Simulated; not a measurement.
**Na in ZrSe$_{2}$**

All numbers below come from an electronic-structure code, DFT PBE+D3(BJ), scalar-relativistic, plane waves, PAW.

Settings: cutoff 420 eV, Γ-centred mesh 12×12×6 on the computed 3-atom cell, Gaussian smearing of 0.10 eV; no spin polarisation for the host; each changed cell takes a mesh and smearing chosen by its own gap and starts from the host's moments or customary ones, or runs without spin. Cells and atoms are relaxed to the nearest stationary point that keeps the symmetry of their start (forces under 0.02 to 0.04 eV/Å, stress under 0.1 to 0.2 GPa); energies are at zero smearing, without zero-point or thermal terms.

Relaxed host (gap on the mesh 0.02 eV):

```yaml
crystal:
  lattice:
    - [3.73612, 0.00000, 0.00000]
    - [-1.86806, 3.23558, 0.00000]
    - [0.00000, 0.00000, 6.03634]
  atoms:
    - { symbol: Zr, position: [0.00000, 0.00000, 0.00000] }
    - { symbol: Se, position: [0.33333, 0.66667, 0.26490] }
    - { symbol: Se, position: [0.66667, 0.33333, 0.73510] }
```

Cases: (1) 1 Na in a 1×1×1 repeat of the cell, at (0.000 0.000 0.500) in fractions of that repeat, 2.58 Å from the nearest atom of the relaxed host; (2) 1 Na in a 2×2×1 repeat of the cell, at (0.000 0.000 0.500) in fractions of that repeat, 2.58 Å from the nearest atom of the relaxed host.

The table gives the energy per Na taken from Na metal (negative: uptake is favourable), the mean voltage, the swelling and the final surroundings.

| case | formula | energy per Na (eV) | mean voltage (V) | ΔV (%) | principal strains (%) | nearest host atoms of the first Na | gap (eV) |
| --- | --- | --- | --- | --- | --- | --- | --- |
| 1 | NaZrSe2 | -1.42 | 1.42 | +19.9 | +19.5 +0.2 +0.2 | 6 (Se) from 2.91 Å | 0 |
| 2 | NaZr4Se8 | -1.39 | 1.39 | +13.9 | +14.0 -0.1 -0.1 | 6 (Se) from 2.84 Å | 0 |

Each ion keeps what symmetry its start has, so a lower place off a symmetric site can be missed, above all for H.

Voltages count 1 electron per Na and hold for the ions inside the host, not for its break-up into other phases.

Relaxed structure of case 1, the lowest per ion:

Space group P-3m1 (No. 164). a = 3.743 Å, b = 3.743 Å, c = 7.214 Å, α = 90.00°, β = 90.00°, γ = 120.00°
| atom | site | symmetry | x | y | z |
| --- | --- | --- | --- | --- | --- |
| Zr | 1a | -3m. | 0.0000 | 0.0000 | 0.0000 |
| Se | 2d | 3m. | 0.3333 | 0.6667 | 0.2296 |
| Na | 1b | -3m. | 0.0000 | 0.0000 | 0.5000 |

Spin polarisation was left out, and a magnetic state may lie lower.

Cost: 3 runs of about 3 core-minutes in all, on Arm Neoverse V2 (shared hosts).